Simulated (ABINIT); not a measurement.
# SbAs (R3m) in ABINIT: notebook, part 2 of 2

ABINIT 10.8.3 (patched build).

## 4. Single point, LDA

Contents of run.abi:

```
# Pseudopotentials
pp_dirpath "./"
pseudos "Sb.upf, As.upf"

# Structure
acell 3*1.0 Angstrom
rprim
     2.0327141219     1.1735880455     3.7165943000
    -2.0327141219     1.1735880455     3.7165943000
     0.0000000000    -2.3471760909     3.7165943000
ntypat 2
znucl 51 33
natom 2
typat 1 2
xred
     0.7709015900     0.7709015900     0.7709015900
     0.2291004100     0.2291004100     0.2291004100

# Plane-wave basis
ecut 40.0

# k points
kptopt 1
ngkpt 6 6 6
nshiftk 1
shiftk 0.0 0.0 0.0

# Exchange and correlation
ixc 7

# Bands and occupations
nband 19
occopt 3
tsmear 0.05 eV

# SCF cycle
nstep 100
tolvrs 1.0e-10

# Output
iomode 3
prtwf 0
prteig 0
prtebands 0
enunit 1
prtvol 2
prtden 1
prtvha 1
prtvclmb 1
prtpot 1
prtelf 1
```

Potentials or basis: PseudoDojo NC SR LDA v0.4.1 standard.

Launch:

```bash
> mpirun --bind-to none -np 4 abinit run.abi > log 2>&1
```

run.abo:

```text
.Version 10.8.3 of ABINIT
 Symmetries : space group R3 m (#160); Bravais hR (rhombohedral)
================================================================================
 Values of the parameters that define the memory need of the present run
     intxc =       0    ionmov =       0      iscf =       7    lmnmax =       6
     lnmax =       6     mgfft =      48  mpssoang =       3    mqgrid =    3001
     natom =       2  nloc_mem =       1    nspden =       1   nspinor =       1
    nsppol =       1      nsym =       6    n1xccc =    2501    ntypat =       2
    occopt =       3   xclevel =       1
       mpw =        4354          nfft =      110592          nkpt =          32
================================================================================
================================================================================

--------------------------------------------------------------------------------
------------- Echo of variables that govern the present computation ------------
--------------------------------------------------------------------------------
 -outvars: echo values of preprocessed input variables --------
            acell      1.8897261259E+00  1.8897261259E+00  1.8897261259E+00 Bohr
              amu      1.21753000E+02  7.49215900E+01
             ecut      4.00000000E+01 Hartree
           enunit           1
              ixc           7
         kptrlatt        6    0    0      0    6    0      0    0    6
          kptrlen      4.60952758E+01
            natom           2
            nband          19
            ngfft          48      48      48
             nkpt          32
            nstep         100
             nsym           6
           ntypat           2
           occopt           3
        prtebands           0
           prteig           0
           prtelf           1
           prtpot           1
         prtvclmb           1
           prtvha           1
           prtvol           2
            prtwf           0
            rprim      2.0327141219E+00  1.1735880455E+00  3.7165943000E+00
                      -2.0327141219E+00  1.1735880455E+00  3.7165943000E+00
                       0.0000000000E+00 -2.3471760909E+00  3.7165943000E+00
          spgroup         160
           tolvrs      1.00000000E-10
           tsmear      1.83746611E-03 Hartree
            typat      1  2
           xangst     -2.4668644952E-17  7.7090427739E-11  8.5953853658E+00
                      -1.1591316517E-17  2.2910080807E-11  2.5544198338E+00
            xcart     -4.6616982857E-17  1.4567979536E-10  1.6242924288E+01
                      -2.1904413656E-17  4.3293778247E-11  4.8271538965E+00
             xred      7.7090159000E-01  7.7090159000E-01  7.7090159000E-01
                       2.2910041000E-01  2.2910041000E-01  2.2910041000E-01
            znucl       51.00000   33.00000

================================================================================

 chkinp: Checking input parameters for consistency.

================================================================================
== DATASET  1 ==================================================================

--- !DatasetInfo
iteration_state: {dtset: 1, }
dimensions: {natom: 2, nkpt: 32, mband: 19, nsppol: 1, nspinor: 1, nspden: 1, mpw: 4354, }
cutoff_energies: {ecut:  40.0, pawecutdg:  -1.0, }
[... 239 lines left out ...]
       0.770901590000      0.770901590000      0.770901590000
       0.229100410000      0.229100410000      0.229100410000
 rms dE/dt=  5.4216E-03; max dE/dt=  5.4215E-03; dE/dt below (all hartree)
    1      -0.005421724800     -0.005421724800     -0.005421724800
    2       0.005421525238      0.005421525238      0.005421525238

 cartesian coordinates (angstrom) at end:
    1     -0.00000000000000     0.00000000007709     8.59538536576481
    2     -0.00000000000000     0.00000000002291     2.55441983380099

 cartesian forces (hartree/bohr) at end:
    1      0.00000000000000     0.00000000000000     0.00077194339028
    2     -0.00000000000000    -0.00000000000000    -0.00077194339028
 frms,max,avg= 4.4568172E-04 7.7194339E-04   0.000E+00  0.000E+00  1.421E-08 h/b

 cartesian forces (eV/Angstrom) at end:
    1      0.00000000000000     0.00000000000000     0.03969492513000
    2     -0.00000000000000    -0.00000000000000    -0.03969492513000
 frms,max,avg= 2.2917876E-02 3.9694925E-02   0.000E+00  0.000E+00  7.306E-07 e/A
 length scales=  1.889726125908  1.889726125908  1.889726125908 bohr
              =  1.000000000000  1.000000000000  1.000000000000 angstroms
 Fermi (or HOMO) energy (eV) =   5.70164   Average Vxc (eV)= -10.55062
 Eigenvalues (   eV  ) for nkpt=  32  k points:
 kpt#   1, nband= 19, wtk=  0.00463, kpt=  0.0000  0.0000  0.0000 (reduced coord)
 -30.26522  -30.26522  -30.24910  -30.24910  -30.24160  -23.47613  -23.47613  -23.44829
 -23.44829  -23.44164   -7.80992    0.13086    3.56507    4.02244    4.02244    7.68271
   8.63162    8.63162   11.97582
 kpt#   2, nband= 19, wtk=  0.02778, kpt=  0.1667  0.0000  0.0000 (reduced coord)
 -30.26512  -30.26490  -30.24908  -30.24906  -30.24145  -23.47675  -23.47398  -23.44910
 -23.44888  -23.44013   -7.49405   -0.83078    3.57082    3.87015    4.16110    7.58339
   7.99646    8.15823   11.01897
 kpt#   3, nband= 19, wtk=  0.02778, kpt=  0.3333  0.0000  0.0000 (reduced coord)
 -30.26495  -30.26432  -30.24902  -30.24898  -30.24112  -23.47819  -23.46981  -23.45063
 -23.44996  -23.43701   -6.59135   -2.73563    3.45191    3.62488    4.74728    6.40394
   6.88991    7.27097   11.90335
 kpt#   4, nband= 19, wtk=  0.01389, kpt=  0.5000  0.0000  0.0000 (reduced coord)
 -30.26487  -30.26399  -30.24897  -30.24893  -30.24094  -23.47900  -23.46779  -23.45133
 -23.45041  -23.43541   -5.65084   -4.09462    3.48919    3.52544    5.30218    5.59680
   6.23472    6.88644   13.65107
 kpt#   5, nband= 19, wtk=  0.02778, kpt=  0.1667  0.1667  0.0000 (reduced coord)
[... 96 lines left out ...]
 -30.26502  -30.26432  -30.24895  -30.24875  -30.24098  -23.47920  -23.47009  -23.45065
 -23.44766  -23.43618   -5.75571   -3.31325    0.56213    2.94523    3.77593    8.01808
   8.40132   11.02102   11.55299
 kpt#  30, nband= 19, wtk=  0.02778, kpt=  0.5000  0.5000  0.3333 (reduced coord)
 -30.26509  -30.26487  -30.24881  -30.24868  -30.24125  -23.47808  -23.47485  -23.44830
 -23.44642  -23.43870   -6.41343   -3.18398    2.15858    3.45602    4.62880    7.51722
   7.81360    9.13364   11.80245
 kpt#  31, nband= 19, wtk=  0.02778, kpt= -0.3333  0.5000  0.3333 (reduced coord)
 -30.26499  -30.26452  -30.24893  -30.24872  -30.24104  -23.47825  -23.47200  -23.45000
 -23.44727  -23.43674   -5.90276   -3.18272    0.93258    1.87822    5.35919    6.57070
   9.93925   10.09998   12.46093
 kpt#  32, nband= 19, wtk=  0.00463, kpt=  0.5000  0.5000  0.5000 (reduced coord)
 -30.26513  -30.26513  -30.24867  -30.24867  -30.24137  -23.47744  -23.47744  -23.44642
 -23.44642  -23.43998   -6.60507   -3.43185    4.35191    4.35191    5.11395    6.48675
   6.48675    7.26908   13.00104
 Total charge density [el/Bohr^3]
)     Maximum=    2.3999E+00  at reduced coord.    0.1458    0.2500    0.3125
)Next maximum=    2.3999E+00  at reduced coord.    0.2500    0.1458    0.3125
)     Minimum=    2.9800E-04  at reduced coord.    0.2292    0.2292    0.2292
)Next minimum=    3.2838E-04  at reduced coord.    0.7708    0.7708    0.7708
   Integrated=    3.0000E+01

--- !EnergyTerms
iteration_state     : {dtset: 1, }
comment             : Components of total free energy in Hartree
kinetic             :  1.29102558847020E+02
hartree             :  5.35577822823810E+01
xc                  : -4.57450991495310E+01
Ewald energy        : -1.12000714743388E+02
psp_core            :  4.56367540647445E+00
local_psp           : -1.55941064128326E+02
non_local_psp       : -7.02503581342778E+01
internal            : -1.96713219619649E+02
'-kT*entropy'       : -8.89953483185281E-05
total_energy        : -1.96713308614997E+02
total_energy_eV     : -5.35284182044754E+03
band_energy         : -1.97593828598153E+01
...

 Cartesian components of stress tensor (hartree/bohr^3)
  sigma(1 1)=  1.01569720E-04  sigma(3 2)= -1.14926169E-13
  sigma(2 2)=  1.01569720E-04  sigma(3 1)=  0.00000000E+00
  sigma(3 3)=  1.31462096E-04  sigma(2 1)=  0.00000000E+00

-Cartesian components of stress tensor (GPa)         [Pressure= -3.2814E+00 GPa]
- sigma(1 1)=  2.98828434E+00  sigma(3 2)= -3.38124462E-09
- sigma(2 2)=  2.98828434E+00  sigma(3 1)=  0.00000000E+00
- sigma(3 3)=  3.86774839E+00  sigma(2 1)=  0.00000000E+00

== END DATASET(S) ==============================================================
================================================================================

 -outvars: echo values of variables after computation  --------
            acell      1.8897261259E+00  1.8897261259E+00  1.8897261259E+00 Bohr
           etotal     -1.9671330861E+02
            fcart      1.8260859618E-19  4.5605857276E-21  7.7194339028E-04
                      -1.8260859618E-19 -4.5605857276E-21 -7.7194339028E-04
            rprim      2.0327141219E+00  1.1735880455E+00  3.7165943000E+00
                      -2.0327141219E+00  1.1735880455E+00  3.7165943000E+00
                       0.0000000000E+00 -2.3471760909E+00  3.7165943000E+00
           strten      1.0156972027E-04  1.0156972023E-04  1.3146209561E-04
                      -1.1492616855E-13  0.0000000000E+00  0.0000000000E+00
           xangst     -2.4668644952E-17  7.7090427739E-11  8.5953853658E+00
                      -1.1591316517E-17  2.2910080807E-11  2.5544198338E+00
             xred      7.7090159000E-01  7.7090159000E-01  7.7090159000E-01
                       2.2910041000E-01  2.2910041000E-01  2.2910041000E-01
 Calculation completed.
```

Results:

```yaml
Free_energy: -5352.8418 eV
Pressure: -3.3 GPa
Largest_force: 0.040 eV/Å
Band_gap_on_the_k_mesh: none (metal or under the smearing width)
Valence_electrons_inside_the_program's_atomic_spheres: Sb 11.21; As 12.30
```

Forces on the atoms (eV/Å):
```
Sb   0.000  0.000  0.040
As   0.000  0.000 -0.040
```

Spin-orbit coupling is left out, which matters for the levels of Sb.

## 5. Single point, PBEsol

Contents of run.abi:

```
# Pseudopotentials
pp_dirpath "./"
pseudos "Sb.upf, As.upf"

# Structure
acell 3*1.0
rprim
     3.8412729801     2.2177599891     7.0233453433
    -3.8412729801     2.2177599891     7.0233453433
     0.0000000000    -4.4355199781     7.0233453433
ntypat 2
znucl 51 33
natom 2
typat 1 2
xred
     0.7709015900     0.7709015900     0.7709015900
     0.2291004100     0.2291004100     0.2291004100

# Plane-wave basis
ecut 1306.146540 eV

# k points
kptopt 1
ngkpt 6 6 6
nshiftk 1
shiftk 0.0 0.0 0.0

# Exchange and correlation
ixc -116133

# Bands and occupations
nband 28
occopt 3
tsmear 0.05 eV

# SCF cycle
nstep 100
tolvrs 1.0e-10

# Output
iomode 3
prtwf 0
prtden 0
prteig 0
prtebands 0
enunit 2
```

Potentials or basis: PseudoDojo NC SR PBEsol v0.4 stringent.

Launch:

```bash
> mpirun --bind-to none -np 4 abinit run.abi > log 2>&1
```

It converged, with:

```yaml
Free_energy: -15179.8838 eV
Pressure: -2.7 GPa
Largest_force: 0.051 eV/Å
Band_gap_on_the_k_mesh: none (metal or under the smearing width)
Valence_electrons_inside_the_program's_atomic_spheres: Sb 19.18; As 20.28
```

Forces on the atoms (eV/Å):
```
Sb   0.000  0.000 -0.051
As   0.000  0.000  0.051
```

Stress tensor (GPa, compression positive):
```
-2.42  0.00  0.00
 0.00 -2.42  0.00
 0.00  0.00 -3.33
```

Levels at points of the mesh, in eV from the Fermi level:
```tsv
k point	band 21	band 22	band 23	band 24	band 25	band 26
(0.00, 0.00, 0.00)	-2.18	-1.72	-1.72	1.95	2.92	2.92
(0.50, 0.00, 0.00)	-2.26	-2.23	-0.42	-0.13	0.50	1.16
(0.50, 0.50, 0.00)	-5.39	-3.74	-3.59	1.64	5.07	5.97
(0.50, 0.50, 0.50)	-1.40	-1.40	-0.57	0.76	0.76	1.56
```

## 6. Overview

```csv
task,level,potentials or basis,cell,cutoff (eV),cell freedom (optcell),optimiser (ionmov),cutoff smearing ecutsm (Ha),force stop (Ha/bohr),gap on the mesh (eV),pressure (GPa),largest force (eV/Å)
relaxation of cell and atoms,LDA,PseudoDojo NC SR LDA v0.4.1 standard,relaxed,1143,2,2,0.5,2e-05,none,0.0,-
single point,LDA,PseudoDojo NC SR LDA v0.4.1 standard,cell relaxed,1143,-,-,-,-,none,0.0,-
single point,LDA,PseudoDojo NC SR LDA v0.4.1 standard,as given,1088,-,-,-,-,none,-3.3,0.04
single point,PBEsol,PseudoDojo NC SR PBEsol v0.4 stringent,as given,1306,-,-,-,-,none,-2.7,0.05
```

Alike in all rows: no spin polarisation; k mesh 6 × 6 × 6; smearing fermi-dirac 0.05 eV.

Absolute energies hang on the potentials; compare differences alone.
